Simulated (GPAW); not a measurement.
# HgSe (Fm-3m) in GPAW: single point with PBE

Aim: the single point of HgSe with PBE.

Everything below comes from runs of GPAW 26.7.0. Logs are shortened: lines on timing, memory, paths and dates and some standing lists are left out, and cuts for length are marked. The log counts tension as positive stress, the text compression.

## 1. The crystal as given

Symmetry: Fm-3m, No. 225, cubic system. The conventional cell has a = 5.809 Å, b = 5.809 Å, c = 5.809 Å, α = 90.00°, β = 90.00°, γ = 90.00°. Hg (site symmetry m-3m) is surrounded by 6 Se at 2.90 Å. Se (site symmetry m-3m) is surrounded by 6 Hg at 2.90 Å.

Measurements of this composition are mostly on another form, of space group No. 216.

## 2. Single point, PBE

File run.py:

```python
from ase.dft.bandgap import bandgap
from ase.io import read, write
from ase.units import GPa
from gpaw import GPAW, PW

atoms = read('POSCAR')

calc = GPAW(mode=PW(600),
            xc='PBE',
            kpts={'size': (8, 8, 8), 'gamma': True},
            occupations={'name': 'fermi-dirac', 'width': 0.05},
            nbands=18,
            convergence={'density': 1e-05, 'energy': 1e-05},
            maxiter=150,
            txt='gpaw.txt')
atoms.calc = calc
energy = atoms.get_potential_energy()
forces = atoms.get_forces()
stress = atoms.get_stress()
calc.write('gs.gpw')
write('result.traj', atoms)
print(f'Energy: {energy:.6f} eV')
print('Forces (eV/A):')
print(forces.round(4))
print('Stress (GPa):', (stress / GPa).round(3))
print('Fermi level:', round(calc.get_fermi_level(), 4), 'eV')
print(f'Gap: {bandgap(calc)[0]:.4f} eV, direct: {bandgap(calc, direct=True)[0]:.4f} eV')
```

File POSCAR:

```
HgSe
1.0
    0.0000000000      2.9046120000      2.9046120000
    2.9046120000      0.0000000000      2.9046120000
    2.9046120000      2.9046120000      0.0000000000
Hg Se
1 1
Direct
    0.0000000000      0.0000000000      0.0000000000
    0.5000000000      0.5000000000      0.5000000000
```

Potentials or basis: GPAW PAW data sets (gpaw-data 1.2.1), pw.

On the command line:

```console
OMP_NUM_THREADS=1 python run.py
```

gpaw.txt:

```text
__  _  _
 | _ |_)|_||  |
 |__||  | ||/\| - 26.7.0

Input parameters:
  mode=PW(ecut=600.0),
  convergence={'density': 1e-05, 'energy': 1e-05},
  kpts=MonkhorstPack(size=(8, 8, 8), gamma=True),
  maxiter=150,
  nbands=18,
  occupations=Occupations(name='fermi-dirac', width=0.05),
  xc=XC(name='PBE')

Diagonalizing LCAO Hamiltonian
Converting LCAO to pw mode

                Se

       Hg

Atoms  # Å, Bohr magnetons
|   | symbol |        x |        y |        z |    initial magnetic moments |
|---|--------|----------|----------|----------|-----------------------------|
| 0 |     Hg | 0.000000 | 0.000000 | 0.000000 | ( 0.0000,  0.0000,  0.0000) |
| 1 |     Se | 2.904612 | 2.904612 | 2.904612 | ( 0.0000,  0.0000,  0.0000) |

Unit cell  # Å
| periodic |        x |        y |        z |  lengths |    angles |
|----------|----------|----------|----------|----------|-----------|
|      yes | 0.000000 | 2.904612 | 2.904612 | 4.107742 | 60.000000 |
|      yes | 2.904612 | 0.000000 | 2.904612 | 4.107742 | 60.000000 |
|      yes | 2.904612 | 2.904612 | 0.000000 | 4.107742 | 60.000000 |

Number of symmetries: 48
Symmetry operations  # r_c * U_cc + t_c -> r_c
|    | kind |            matrix            |
|----|------|------------------------------|
|  0 |  σ   |  1, 0, 0,  1, 0,-1,  1,-1, 0 |
|  1 |  C2  |  1, 0, 0,  1,-1, 0,  1, 0,-1 |
|  2 |  E   |  1, 0, 0,  0, 1, 0,  0, 0, 1 |
|  3 |  σ   |  1, 0, 0,  0, 0, 1,  0, 1, 0 |
|  4 |  C4  |  1, 0,-1,  1, 0, 0,  1,-1, 0 |
|  5 |  S6  |  1, 0,-1,  1,-1, 0,  1, 0, 0 |
|  6 |  σ   |  1, 0,-1,  0, 1,-1,  0, 0,-1 |
|  7 |  C3  |  1, 0,-1,  0, 0,-1,  0, 1,-1 |
|  8 |  S6  |  1,-1, 0,  1, 0, 0,  1, 0,-1 |
|  9 |  C4  |  1,-1, 0,  1, 0,-1,  1, 0, 0 |
| 10 |  C3  |  1,-1, 0,  0,-1, 1,  0,-1, 0 |
| 11 |  σ   |  1,-1, 0,  0,-1, 0,  0,-1, 1 |
| 12 |  σ   |  0, 1, 0,  1, 0, 0,  0, 0, 1 |
| 13 |  C4  |  0, 1, 0,  0, 1,-1, -1, 1, 0 |
| 14 |  C3  |  0, 1, 0,  0, 0, 1,  1, 0, 0 |
| 15 |  S6  |  0, 1, 0, -1, 1, 0,  0, 1,-1 |
| 16 |  C2  |  0, 1,-1,  1, 0,-1,  0, 0,-1 |
| 17 |  σ   |  0, 1,-1,  0, 1, 0, -1, 1, 0 |
| 18 |  S4  |  0, 1,-1,  0, 0,-1,  1, 0,-1 |
| 19 |  C4  |  0, 1,-1, -1, 1, 0,  0, 1, 0 |
| 20 |  C3  |  0, 0, 1,  1, 0, 0,  0, 1, 0 |
| 21 |  σ   |  0, 0, 1,  0, 1, 0,  1, 0, 0 |
| 22 |  S6  |  0, 0, 1,  0,-1, 1, -1, 0, 1 |
| 23 |  C4  |  0, 0, 1, -1, 0, 1,  0,-1, 1 |
| 24 |  S4  |  0, 0,-1,  1, 0,-1,  0, 1,-1 |
| 25 |  C3  |  0, 0,-1,  0, 1,-1,  1, 0,-1 |
| 26 |  C2  |  0, 0,-1,  0,-1, 0, -1, 0, 0 |
| 27 |  S6  |  0, 0,-1, -1, 0, 0,  0,-1, 0 |
| 28 |  S4  |  0,-1, 1,  1,-1, 0,  0,-1, 0 |
| 29 |  C4  |  0,-1, 1,  0, 0, 1, -1, 0, 1 |
| 30 |  C2  |  0,-1, 1,  0,-1, 0,  1,-1, 0 |
| 31 |  σ   |  0,-1, 1, -1, 0, 1,  0, 0, 1 |
| 32 |  C3  |  0,-1, 0,  1,-1, 0,  0,-1, 1 |
| 33 |  S6  |  0,-1, 0,  0, 0,-1, -1, 0, 0 |
| 34 |  S4  |  0,-1, 0,  0,-1, 1,  1,-1, 0 |
| 35 |  C2  |  0,-1, 0, -1, 0, 0,  0, 0,-1 |
| 36 |  C2  | -1, 1, 0,  0, 1, 0,  0, 1,-1 |
| 37 |  S6  | -1, 1, 0,  0, 1,-1,  0, 1, 0 |
| 38 |  S4  | -1, 1, 0, -1, 0, 1, -1, 0, 0 |
| 39 |  C3  | -1, 1, 0, -1, 0, 0, -1, 0, 1 |
| 40 |  S6  | -1, 0, 1,  0, 0, 1,  0,-1, 1 |
| 41 |  C2  | -1, 0, 1,  0,-1, 1,  0, 0, 1 |
| 42 |  C3  | -1, 0, 1, -1, 1, 0, -1, 0, 0 |
| 43 |  S4  | -1, 0, 1, -1, 0, 0, -1, 1, 0 |
| 44 |  C2  | -1, 0, 0,  0, 0,-1,  0,-1, 0 |
| 45 |  i   | -1, 0, 0,  0,-1, 0,  0, 0,-1 |
| 46 |  σ   | -1, 0, 0, -1, 1, 0, -1, 0, 1 |
| 47 |  C2  | -1, 0, 0, -1, 0, 1, -1, 1, 0 |

BZ-sampling:
  Number of BZ points: 512
  Number of IBZ points: 29

  Monkhorst-Pack size: [8, 8, 8]
  Monkhorst-Pack shift: [0.0625, 0.0625, 0.0625]

K-points  # in reciprocal-cell coordinates
|     |                                coordinates |     weight |
|-----|--------------------------------------------|------------|
|   0 | (  0.00000000,   0.00000000,   0.00000000) | 0.00195312 |
|   1 | (  0.12500000,   0.12500000,   0.00000000) | 0.01171875 |
|   2 | (  0.12500000,   0.12500000,   0.12500000) | 0.01562500 |
|   3 | (  0.25000000,   0.12500000,   0.12500000) | 0.02343750 |
|   4 | (  0.25000000,   0.25000000,   0.00000000) | 0.01171875 |
|   5 | (  0.25000000,   0.25000000,   0.12500000) | 0.04687500 |
|   6 | (  0.25000000,   0.25000000,   0.25000000) | 0.01562500 |
|   7 | (  0.37500000,   0.25000000,  -0.37500000) | 0.04687500 |
|   8 | (  0.37500000,   0.25000000,   0.12500000) | 0.04687500 |
|   9 | (  0.37500000,   0.25000000,   0.25000000) | 0.04687500 |
| ... |                                            |            |
|  28 | (  0.50000000,   0.50000000,   0.50000000) | 0.00781250 |

Plane wave coefficients: 1660
Cutoff: 600.0 eV

Spin-components: 1 (collinear spins)
Bands:           18
Projectors:      11
Spin-degeneracy: 2
Datatype:        complex128

Parallelization:
  kpt:    1
  domain: 1
  band:   1

Density:
  Valence electrons: 24.0
  Components: 1
  Grid points: [24 24 24]
  Charge: 0.0  # |e|

Potential:
  Grid points: [24 24 24]

species:
  Hg:
    name:    Mercury
    Z:       80.0
    valence: 18
    core:    62
    charge:  0.0  # [|e|]
    compensation charges:
      type: gauss
      rc: 0.41  # [Å]
      lmax: 2
    cutoffs:
      filter: 2.17  # [Å]
      core: 2.06  # [Å]
    projectors
    | kind |    occ | energy [eV] | rcut [Å] |
    |------|--------|-------------|----------|
    |   6s |  2.000 |      -6.783 |    1.307 |
    |   5p |  6.000 |     -66.572 |    1.291 |
    |   6p |  0.000 |      -1.056 |    1.291 |
    |   5d | 10.000 |      -9.891 |    1.302 |
    |    s |        |      20.429 |    1.307 |
    |    d |        |      17.320 |    1.302 |

    Using partial waves for Hg as LCAO basis

  Se:
    name:    Selenium
    Z:       34.0
    valence: 6
    core:    28
    charge:  0.0  # [|e|]
    compensation charges:
      type: gauss
      rc: 0.27  # [Å]
      lmax: 2
    cutoffs:
      filter: 1.77  # [Å]
      core: 2.67  # [Å]
    projectors
    | kind |    occ | energy [eV] | rcut [Å] |
    |------|--------|-------------|----------|
    |   4s |  2.000 |     -17.277 |    0.847 |
    |   4p |  4.000 |      -6.512 |    1.005 |
    |    s |        |       9.935 |    0.847 |
    |    p |        |      20.699 |    1.005 |
    |    d |        |       0.000 |    0.847 |

    Using partial waves for Se as LCAO basis

Reference energy: -599259.310858  # eV

eigensolver:
  PPCG
  Converge bands: occupied
  niter=2

density mixing:
  MSR1-Mixer
  Pratt-step length: 0.05
  Maximum mixing coefficient: 0.75
  Old densities: 10
  SVD Regularization: 0.005
  Good broyden scale: 1.0
  Trust region scale: 1.0
  Backstep threshold: 4.0
  History deletion threshold: 6.0
  Fourier metric: weight=20.0, sigma=0.015

occupation numbers:
  Fermi-Dirac:
    width: 0.0500  # eV

poisson solver:
  ecut: 4800.0  # eV

xc functional:
  name: PBE with 2 nearest neighbor stencil

convergence criteria:
- Maximum integral of absolute [dens]ity change: 1e-05 electrons / valence electron
- Maximum [total energy] change in last 3 cyles: 1e-05 eV / valence electron
- Maximum integral of absolute [eigenst]ate change: 4e-08 eV^2 / valence electron
maximum number of iterations: 150

SCF iterations
|iter     | |      energy | eigst |  dens |
|---------|-|-------------|-------|-------|
|iter:   1| |   -4.787105 | -0.27 |       |
|iter:   2| |   -4.722345 | -2.37 | -1.36 |
|iter:   3| |   -4.567361 | -1.94 | -1.40 |
|iter:   4| |   -4.582566 | -2.82 | -1.92 |
|iter:   5| |   -4.587436 | -3.18 | -2.32 |
|iter:   6| |   -4.587661 | -4.78 | -3.39 |
|iter:   7| |   -4.587707 | -5.21 | -3.82 |
|iter:   8| |   -4.587707c| -7.09 | -4.39 |
|iter:   9| |   -4.587707c| -8.00c| -5.04c|

Converged in 9 steps
Energy contributions relative to reference atoms: (reference = -599259.310858)

Energy contributions:
  Kinetic:          26.372228
  Coulomb:         -21.638005
  Zero:             -2.215692
  External:          0.000000
  Xc:               -7.101021
  Entropy:          -0.010433
  Spinorbit:         0.000000
  ----------------------------
  Free energy:      -4.592924
  Extrapolated:     -4.587707

dipole moment: (-19.929459, -19.929459, -19.929459)  # |e|*Ang

Fermi level: 5.722
Eigenvalues  # (at kpt = [0.000, 0.000, 0.000])
| band index |      eig [eV] | occ [0-2] |
|------------|---------------|-----------|
|          0 |       -57.205 |     2.000 |
|        ... |               |           |
|          5 |        -0.796 |     2.000 |
|          6 |        -0.777 |     2.000 |
|          7 |        -0.777 |     2.000 |
|          8 |        -0.777 |     2.000 |
|          9 |         4.371 |     2.000 |
|         10 |         4.685 |     2.000 |
|         11 |         4.685 |     2.000 |
|         12 |         4.685 |     2.000 |
|         13 |        14.822 |     0.000 |
|         14 |        14.822 |     0.000 |
|         15 |        14.822 |     0.000 |
|         16 |        15.288 |     0.000 |
|         17 |        15.288 |     0.000 |

No gap
No difference between direct/indirect transitions

Forces  # eV/Ang
|        x |        y |        z |
|----------|----------|----------|
| -0.00000 |  0.00000 |  0.00000 |  # Hg   0
|  0.00000 | -0.00000 | -0.00000 |  # Se   1

Stress tensor  # eV/Ang^3
|        x |         y |         z |
|----------|-----------|-----------|
| 0.000869 |  0.000000 |  0.000000 |
| 0.000000 |  0.000869 | -0.000000 |
| 0.000000 | -0.000000 |  0.000869 |

# Writing to gs.gpw (mode='')
```

Wall time 14 s (1 thread of Arm Neoverse V2, shared host); peak memory 0.16 GiB.

Results:

| Quantity | Value |
| --- | --- |
| Free energy | -4.5929 eV |
| Pressure | -0.1 GPa |
| Band gap on the k mesh | none (metal or under the smearing width) |

Caveat: the density grid can change from cell to cell, which puts small steps into energies and stress. Spin-orbit coupling is left out, which matters for the levels of Hg.
